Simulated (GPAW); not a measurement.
# Si (Fd-3m) in GPAW: a series of runs

The runs below take Si through equation of state, band structure, with PBE, MS2, vdW-DF-cx, BEEF-vdW.

Program: GPAW 26.7.0. These are calculated values, not measurements. Logs are shortened: lines on timing, memory, paths and dates and some standing lists are left out, and cuts for length are marked. The log counts tension as positive stress, the text compression.

## Step 1: Starting point

It takes space group Fd-3m (No. 227, cubic). The conventional cell has a = 5.444 Å, b = 5.444 Å, c = 5.444 Å, α = 90.00°, β = 90.00°, γ = 90.00°. Si (site symmetry -43m) has 4 Si at 2.36 Å as nearest neighbours.

## Step 2: Equation of state, PBE

run.py reads:

```python
from ase import Atoms
from ase.eos import EquationOfState
from ase.io import Trajectory
from ase.units import GPa
from gpaw import GPAW

atoms = Atoms(['Si', 'Si'],
              cell=[[0.0, 2.7218511865, 2.7218511865],
                    [2.7218511865, 0.0, 2.7218511865],
                    [2.7218511865, 2.7218511865, 0.0]],
              scaled_positions=[[0.5, 0.5, 0.5],
                                [0.75, 0.75, 0.75]],
              pbc=True)

traj = Trajectory('eos.traj', 'w')
volumes, energies = [], []
for x in [0.94, 0.96, 0.98, 1.0, 1.02, 1.04, 1.06]:
    a = atoms.copy()
    a.set_cell(atoms.cell * x**(1 / 3), scale_atoms=True)
    calc = GPAW(mode='fd',
                h=0.16,
                xc='PBE',
                kpts={'size': (8, 8, 8), 'gamma': True},
                occupations={'name': 'fermi-dirac', 'width': 0.05},
                nbands=11,
                convergence={'density': 1e-05, 'energy': 1e-05},
                maxiter=150,
                txt=f'eos-{x:.2f}.txt')
    a.calc = calc
    energies.append(a.get_potential_energy(force_consistent=True))
    volumes.append(a.get_volume())
    calc.write(f'eos-{x:.2f}.gpw')
    traj.write(a)
    print(f'{x:.2f} {volumes[-1]:10.4f} A^3 {energies[-1]:14.6f} eV', flush=True)

v0, e0, B = EquationOfState(volumes, energies, eos='birchmurnaghan').fit()
print(f'V0 = {v0:.4f} A^3, E0 = {e0:.6f} eV, B0 = {B / GPa:.2f} GPa')
```

Potentials or basis: GPAW PAW data sets (gpaw-data 1.2.1), fd.

Run with:

```bash
OMP_NUM_THREADS=1 python run.py
```

Log:

```text
__  _  _
 | _ |_)|_||  |
 |__||  | ||/\| - 26.7.0

Input parameters:
  mode=FD(),
  convergence={'density': 1e-05, 'energy': 1e-05},
  h=0.16,
  kpts=MonkhorstPack(size=(8, 8, 8), gamma=True),
  maxiter=150,
  nbands=11,
  occupations=Occupations(name='fermi-dirac', width=0.05),
  xc=XC(name='PBE')

Diagonalizing LCAO Hamiltonian
Converting LCAO to fd mode

           Si

       Si

Atoms  # Å, Bohr magnetons
|   | symbol |        x |        y |        z |    initial magnetic moments |
|---|--------|----------|----------|----------|-----------------------------|
| 0 |     Si | 2.685065 | 2.685065 | 2.685065 | ( 0.0000,  0.0000,  0.0000) |
| 1 |     Si | 4.027597 | 4.027597 | 4.027597 | ( 0.0000,  0.0000,  0.0000) |

Unit cell  # Å
| periodic |        x |        y |        z |  lengths |    angles |
|----------|----------|----------|----------|----------|-----------|
|      yes | 0.000000 | 2.685065 | 2.685065 | 3.797255 | 60.000000 |
|      yes | 2.685065 | 0.000000 | 2.685065 | 3.797255 | 60.000000 |
|      yes | 2.685065 | 2.685065 | 0.000000 | 3.797255 | 60.000000 |

Number of symmetries: 24
Symmetry operations  # r_c * U_cc + t_c -> r_c
|    | kind |            matrix            |
|----|------|------------------------------|
|  0 |  E   |  1, 0, 0,  0, 1, 0,  0, 0, 1 |
|  1 |  σ   |  1, 0, 0,  0, 0, 1,  0, 1, 0 |
|  2 |  σ   |  1, 0,-1,  0, 1,-1,  0, 0,-1 |
|  3 |  C3  |  1, 0,-1,  0, 0,-1,  0, 1,-1 |
|  4 |  C3  |  1,-1, 0,  0,-1, 1,  0,-1, 0 |
|  5 |  σ   |  1,-1, 0,  0,-1, 0,  0,-1, 1 |
|  6 |  σ   |  0, 1, 0,  1, 0, 0,  0, 0, 1 |
|  7 |  C3  |  0, 1, 0,  0, 0, 1,  1, 0, 0 |
|  8 |  C2  |  0, 1,-1,  1, 0,-1,  0, 0,-1 |
|  9 |  S4  |  0, 1,-1,  0, 0,-1,  1, 0,-1 |
| 10 |  C3  |  0, 0, 1,  1, 0, 0,  0, 1, 0 |
| 11 |  σ   |  0, 0, 1,  0, 1, 0,  1, 0, 0 |
| 12 |  S4  |  0, 0,-1,  1, 0,-1,  0, 1,-1 |
| 13 |  C3  |  0, 0,-1,  0, 1,-1,  1, 0,-1 |
| 14 |  S4  |  0,-1, 1,  1,-1, 0,  0,-1, 0 |
| 15 |  C2  |  0,-1, 1,  0,-1, 0,  1,-1, 0 |
| 16 |  C3  |  0,-1, 0,  1,-1, 0,  0,-1, 1 |
| 17 |  S4  |  0,-1, 0,  0,-1, 1,  1,-1, 0 |
| 18 |  S4  | -1, 1, 0, -1, 0, 1, -1, 0, 0 |
| 19 |  C3  | -1, 1, 0, -1, 0, 0, -1, 0, 1 |
| 20 |  C3  | -1, 0, 1, -1, 1, 0, -1, 0, 0 |
| 21 |  S4  | -1, 0, 1, -1, 0, 0, -1, 1, 0 |
| 22 |  σ   | -1, 0, 0, -1, 1, 0, -1, 0, 1 |
| 23 |  C2  | -1, 0, 0, -1, 0, 1, -1, 1, 0 |

BZ-sampling:
  Number of BZ points: 512
  Number of IBZ points: 29

  Monkhorst-Pack size: [8, 8, 8]
  Monkhorst-Pack shift: [0.0625, 0.0625, 0.0625]

K-points  # in reciprocal-cell coordinates
|     |                                coordinates |     weight |
|-----|--------------------------------------------|------------|
|   0 | (  0.00000000,   0.00000000,   0.00000000) | 0.00195312 |
|   1 | (  0.12500000,   0.12500000,   0.00000000) | 0.01171875 |
|   2 | (  0.12500000,   0.12500000,   0.12500000) | 0.01562500 |
|   3 | (  0.25000000,   0.12500000,   0.12500000) | 0.02343750 |
|   4 | (  0.25000000,   0.25000000,   0.00000000) | 0.01171875 |
|   5 | (  0.25000000,   0.25000000,   0.12500000) | 0.04687500 |
|   6 | (  0.25000000,   0.25000000,   0.25000000) | 0.01562500 |
|   7 | (  0.37500000,   0.25000000,  -0.37500000) | 0.04687500 |
|   8 | (  0.37500000,   0.25000000,   0.12500000) | 0.04687500 |
|   9 | (  0.37500000,   0.25000000,   0.25000000) | 0.04687500 |
| ... |                                            |            |
|  28 | (  0.50000000,   0.50000000,   0.50000000) | 0.00781250 |

Uniform wave function grid shape: (np.int64(20), np.int64(20), np.int64(20))
Spin-components: 1 (collinear spins)
Bands:           11
Projectors:      10
Spin-degeneracy: 2
Datatype:        complex128

Density:
  Valence electrons: 8.0
  Components: 1
  Grid points: [20 20 20]
  Charge: 0.0  # |e|

Potential:
  Grid points: [20 20 20]

species:
  Si:
    name:    Silicon
    Z:       14.0
    valence: 4
    core:    10
    charge:  0.0  # [|e|]
    compensation charges:
      type: gauss
      rc: 0.33  # [Å]
      lmax: 2
    cutoffs:
      filter: 1.86  # [Å]
      core: 2.06  # [Å]
    projectors
    | kind |    occ | energy [eV] | rcut [Å] |
    |------|--------|-------------|----------|
    |   3s |  2.000 |     -10.812 |    1.058 |
    |   3p |  2.000 |      -4.081 |    1.058 |
    |    s |        |      16.399 |    1.058 |
    |    p |        |      23.130 |    1.058 |
    |    d |        |       0.000 |    1.058 |

    Using partial waves for Si as LCAO basis

Reference energy: -15772.688500  # eV

eigensolver:
  PPCG
  Converge bands: occupied
  niter=2

density mixing:
  MSR1-Mixer
  Pratt-step length: 0.05
  Maximum mixing coefficient: 0.75
  Old densities: 10
  SVD Regularization: 0.005
  Good broyden scale: 1.0
  Trust region scale: 1.0
  Backstep threshold: 4.0
  History deletion threshold: 6.0
  Fourier metric: weight=20.0, sigma=0.015

occupation numbers:
  Fermi-Dirac:
    width: 0.0500  # eV

FastPoissonSolver using
    Stencil: 12*3+1=37 point O(h^6) finite-difference Laplacian
    FFT axes: [np.int64(0), np.int64(1), np.int64(2)]
    FST axes: []

xc functional:
  name: PBE with 2 nearest neighbor stencil
interpolation: tri-quintic # 5. degree polynomial

convergence criteria:
- Maximum integral of absolute [dens]ity change: 1e-05 electrons / valence electron
- Maximum [total energy] change in last 3 cyles: 1e-05 eV / valence electron
- Maximum integral of absolute [eigenst]ate change: 4e-08 eV^2 / valence electron
maximum number of iterations: 150

SCF iterations
|iter     | |      energy | eigst |  dens |
|---------|-|-------------|-------|-------|
|iter:   1| |  -10.819211 | +0.70 |       |
|iter:   2| |  -10.848305 | -0.65 | -0.81 |
|iter:   3| |  -10.748715 | -1.27 | -0.84 |
|iter:   4| |  -10.752690 | -2.24 | -1.54 |
|iter:   5| |  -10.753694 | -3.27 | -2.14 |
|iter:   6| |  -10.753709 | -4.31 | -3.08 |
|iter:   7| |  -10.753712c| -5.24 | -3.47 |
|iter:   8| |  -10.753712c| -6.13 | -4.24 |
|iter:   9| |  -10.753712c| -7.10 | -4.90 |
|iter:  10| |  -10.753712c| -7.61c| -5.43c|

Converged in 10 steps
Energy contributions relative to reference atoms: (reference = -15772.688500)

Energy contributions:
  Kinetic:          18.877087
  Coulomb:         -16.291087
  Zero:             -0.023913
  External:          0.000000
  Xc:              -13.315775
  Entropy:          -0.000048
  Spinorbit:         0.000000
  ----------------------------
  Free energy:     -10.753736
  Extrapolated:    -10.753712

dipole moment: (3.548805, 3.548805, 3.548805)  # |e|*Ang

Fermi level: 5.898
Eigenvalues  # (at kpt = [0.000, 0.000, 0.000])
| band index |      eig [eV] | occ [0-2] |
|------------|---------------|-----------|
|          0 |        -6.559 |     2.000 |
|          1 |         5.642 |     1.988 |
|          2 |         5.642 |     1.988 |
|          3 |         5.642 |     1.988 |
|          4 |         8.213 |     0.000 |
|          5 |         8.213 |     0.000 |
|          6 |         8.213 |     0.000 |
|          7 |         9.396 |     0.000 |
|          8 |        13.652 |     0.000 |
|          9 |        13.764 |     0.000 |
|         10 |        16.319 |     0.000 |

Gap: 0.555 eV
Transition (v -> c):
  (s=0, k=0, n=3, [0.00, 0.00, 0.00]) -> (s=0, k=12, n=4, [0.38, 0.38, 0.00])
Direct/indirect transitions are different
Direct gap: 2.571 eV
Transition at: (s=0, k=0, n=3, [0.00, 0.00, 0.00])
# Writing to eos-0.96.gpw (mode='')
```

stdout:

```text
0.94    37.9098 A^3     -10.718340 eV
0.96    38.7163 A^3     -10.753736 eV
0.98    39.5229 A^3     -10.777297 eV
1.00    40.3295 A^3     -10.790276 eV
1.02    41.1361 A^3     -10.793711 eV
1.04    41.9427 A^3     -10.788480 eV
1.06    42.7493 A^3     -10.775410 eV
V0 = 41.0377 A^3, E0 = -10.793768 eV, B0 = 88.40 GPa
```

eos-0.94.txt:

```text
SCF iterations
|iter     | |      energy | eigst |  dens |
|---------|-|-------------|-------|-------|
|iter:   1| |  -10.791804 | +0.71 |       |
|iter:   2| |  -10.820231 | -0.64 | -0.81 |
|iter:   3| |  -10.713069 | -1.24 | -0.83 |
|iter:   4| |  -10.717257 | -2.21 | -1.55 |
[... 33 lines left out ...]
|          5 |         8.431 |     0.000 |
|          6 |         8.431 |     0.000 |
|          7 |         9.857 |     0.000 |
|          8 |        13.862 |     0.000 |
|          9 |        14.062 |     0.000 |
|         10 |        16.451 |     0.000 |

Gap: 0.518 eV
Transition (v -> c):
  (s=0, k=0, n=3, [0.00, 0.00, 0.00]) -> (s=0, k=12, n=4, [0.38, 0.38, 0.00])
Direct/indirect transitions are different
Direct gap: 2.578 eV
Transition at: (s=0, k=0, n=3, [0.00, 0.00, 0.00])
# Writing to eos-0.94.gpw (mode='')
```

Run time: 1.9 min. Hardware: 1 thread of Arm Neoverse V2, shared host; peak memory 0.43 GiB.

Results:

| Quantity | Value |
| --- | --- |
| Equilibrium volume | 20.52 Å³/atom |
| Bulk modulus | 88 GPa |
| Pressure derivative of the bulk modulus | 4.2 |

Energy against volume, from the lowest point:
| volume (Å³/atom) | energy (meV/atom) |
| --- | --- |
| 18.955 | 37.69 |
| 19.358 | 19.99 |
| 19.761 | 8.21 |
| 20.165 | 1.72 |
| 20.568 | 0.00 |
| 20.971 | 2.62 |
| 21.375 | 9.15 |

Caveat: the real-space grid adds noise to forces.

## Step 3: Band structure, MS2

run.py reads:

```python
from ase.dft.bandgap import bandgap
from ase.io import read, write
from ase.units import GPa
from gpaw import GPAW, PW

atoms = read('Si.xyz')

calc = GPAW(mode=PW(600),
            xc='MGGA_X_MS2+GGA_C_REGTPSS',
            kpts={'size': (8, 8, 8), 'gamma': True},
            occupations={'name': 'fermi-dirac', 'width': 0.05},
            nbands=11,
            convergence={'density': 1e-05, 'energy': 1e-05},
            maxiter=150,
            txt='gpaw.txt')
atoms.calc = calc
energy = atoms.get_potential_energy()
forces = atoms.get_forces()
stress = atoms.get_stress()
calc.write('gs.gpw')
write('result.traj', atoms)
print(f'Energy: {energy:.6f} eV')
print('Forces (eV/A):')
print(forces.round(4))
print('Stress (GPa):', (stress / GPa).round(3))
print('Fermi level:', round(calc.get_fermi_level(), 4), 'eV')
print(f'Gap: {bandgap(calc)[0]:.4f} eV, direct: {bandgap(calc, direct=True)[0]:.4f} eV')

path = atoms.cell.bandpath('GXWKGLUWLK,UX', npoints=80, eps=1e-4)
bs_calc = calc.fixed_density(kpts=path, symmetry='off', nbands=21,
                             convergence={'bands': 'CBM+6.0', 'eigenstates': 1e-6}, txt='bands.txt')
bs = bs_calc.band_structure()
bs.write('bs.json')
print(f'Gap on the path: {bandgap(bs_calc)[0]:.4f} eV')
```

Si.xyz reads:

```xyz
2
Lattice="0.0000000000 2.7218511865 2.7218511865 2.7218511865 0.0000000000 2.7218511865 2.7218511865 2.7218511865 0.0000000000" Properties=species:S:1:pos:R:3 pbc="T T T"
Si     2.7218511865      2.7218511865      2.7218511865
Si     4.0827767798      4.0827767798      4.0827767798
```

Potentials or basis: GPAW PAW data sets (gpaw-data 1.2.1), pw.

Run with:

```bash
OMP_NUM_THREADS=1 python run.py
```

Run time: 88 s. Hardware: 1 thread of Arm Neoverse V2, shared host; peak memory 0.24 GiB.

Results (log left out):

| Property | Result |
| --- | --- |
| Free energy | -19.3464 eV |
| Pressure | -0.4 GPa |
| Band gap on the k mesh | 1.12 eV, indirect (least direct gap 3.25 eV) |
| Band gap along the path | 1.07 eV, indirect (least direct gap 3.25 eV) |

Levels at the corners of the path, in eV from the valence-band top:
| point | band 1 | band 2 | band 3 | band 4 | band 5 | band 6 | band 7 | band 8 | band 9 |
| --- | --- | --- | --- | --- | --- | --- | --- | --- | --- |
| Γ | -12.12 | 0.00 | 0.00 | 0.00 | 3.25 | 3.25 | 3.25 | 4.47 | 8.25 |
| X | -7.86 | -7.86 | -2.75 | -2.75 | 1.21 | 1.21 | 11.21 | 11.21 | 11.48 |
| W | -7.70 | -7.70 | -3.70 | -3.70 | 4.64 | 4.64 | 5.81 | 5.81 | 11.39 |
| K | -8.30 | -7.24 | -4.15 | -2.32 | 1.73 | 4.61 | 8.36 | 8.62 | 9.05 |
| Γ | -12.12 | 0.00 | 0.00 | 0.00 | 3.25 | 3.25 | 3.25 | 4.47 | 8.25 |
| L | -9.74 | -6.92 | -1.13 | -1.13 | 2.18 | 3.99 | 3.99 | 8.18 | 11.23 |
| U | -8.30 | -7.24 | -4.15 | -2.32 | 1.73 | 4.61 | 8.36 | 8.62 | 9.05 |
| W | -7.70 | -7.70 | -3.70 | -3.70 | 4.64 | 4.64 | 5.81 | 5.81 | 11.39 |
| L | -9.74 | -6.92 | -1.13 | -1.13 | 2.18 | 3.99 | 3.99 | 8.18 | 11.23 |
| K | -8.30 | -7.24 | -4.15 | -2.32 | 1.73 | 4.61 | 8.36 | 8.62 | 9.05 |
| U | -8.30 | -7.24 | -4.15 | -2.32 | 1.73 | 4.61 | 8.36 | 8.62 | 9.05 |
| X | -7.86 | -7.86 | -2.75 | -2.75 | 1.21 | 1.21 | 11.21 | 11.21 | 11.48 |

Caveat: the PAW data sets were made with another functional, which shifts forces and pressure a little.

## Step 4: Band structure, vdW-DF-cx

Changes to run.py since step 3:

```diff
@@ -2,9 +2,8 @@
 from ase.io import read, write
-from ase.units import GPa
 from gpaw import GPAW, PW
 
-atoms = read('Si.xyz')
+atoms = read('Si.cif')
 
 calc = GPAW(mode=PW(600),
-            xc='MGGA_X_MS2+GGA_C_REGTPSS',
+            xc={'name': 'vdW-DF-cx', 'backend': 'libvdwxc'},
             kpts={'size': (8, 8, 8), 'gamma': True},
@@ -18,3 +17,2 @@
 forces = atoms.get_forces()
-stress = atoms.get_stress()
 calc.write('gs.gpw')
@@ -24,3 +22,2 @@
 print(forces.round(4))
-print('Stress (GPa):', (stress / GPa).round(3))
 print('Fermi level:', round(calc.get_fermi_level(), 4), 'eV')
@@ -28,3 +25,3 @@
 
-path = atoms.cell.bandpath('GXWKGLUWLK,UX', npoints=80, eps=1e-4)
+path = atoms.cell.bandpath('GXWKGLUWLK,UX', npoints=60, eps=1e-4)
 bs_calc = calc.fixed_density(kpts=path, symmetry='off', nbands=21,
```

Si.cif reads:

```cif
data_Si
_cell_length_a 3.84927886
_cell_length_b 3.84927886
_cell_length_c 3.84927886
_cell_angle_alpha 60.00000000
_cell_angle_beta 60.00000000
_cell_angle_gamma 60.00000000
_space_group_name_H-M_alt 'P1'
_space_group_name_Hall 'P 1'
_space_group_IT_number 1
loop_
_space_group_symop_operation_xyz
'x,y,z'
loop_
_atom_site_label
_atom_site_type_symbol
_atom_site_symmetry_multiplicity
_atom_site_Wyckoff_symbol
_atom_site_fract_x
_atom_site_fract_y
_atom_site_fract_z
_atom_site_occupancy
Si1 Si 1 a 0.5000000000 0.5000000000 0.5000000000 1
Si2 Si 1 a 0.7500000000 0.7500000000 0.7500000000 1
```

Run with:

```bash
OMP_NUM_THREADS=1 python run.py
```

Wall time 21 s (1 thread of Arm Neoverse V2, shared host); peak memory 0.22 GiB.

The run converged. Its results:

| Property | Result |
| --- | --- |
| Free energy | 2.5471 eV |
| Band gap on the k mesh | 0.59 eV, indirect (least direct gap 2.56 eV) |
| Band gap along the path | 0.55 eV, indirect (least direct gap 2.56 eV) |

Levels at the corners of the path, in eV from the valence-band top:
```
point  band 1  band 2  band 3  band 4  band 5  band 6  band 7  band 8  band 9
    Γ  -11.89    0.00    0.00    0.00    2.56    2.56    2.56    3.37    7.71
    X   -7.76   -7.76   -2.84   -2.84    0.68    0.68   10.06   10.06   10.94
    W   -7.60   -7.60   -3.85   -3.85    4.23    4.23    4.99    4.99   10.54
    K   -8.17   -7.18   -4.30   -2.42    1.18    4.09    7.44    7.97    8.20
    Γ  -11.89    0.00    0.00    0.00    2.56    2.56    2.56    3.37    7.71
    L   -9.56   -6.94   -1.19   -1.19    1.53    3.32    3.32    7.64   10.52
    U   -8.17   -7.18   -4.30   -2.42    1.18    4.09    7.44    7.97    8.20
    W   -7.60   -7.60   -3.85   -3.85    4.23    4.23    4.99    4.99   10.54
    L   -9.56   -6.94   -1.19   -1.19    1.53    3.32    3.32    7.64   10.52
    K   -8.17   -7.18   -4.30   -2.42    1.18    4.09    7.44    7.97    8.20
    U   -8.17   -7.18   -4.30   -2.42    1.18    4.09    7.44    7.97    8.20
    X   -7.76   -7.76   -2.84   -2.84    0.68    0.68   10.06   10.06   10.94
```

Caveat: the PAW data sets were made with another functional, which shifts forces and pressure a little.

(Part 1 of 2 ends here.)
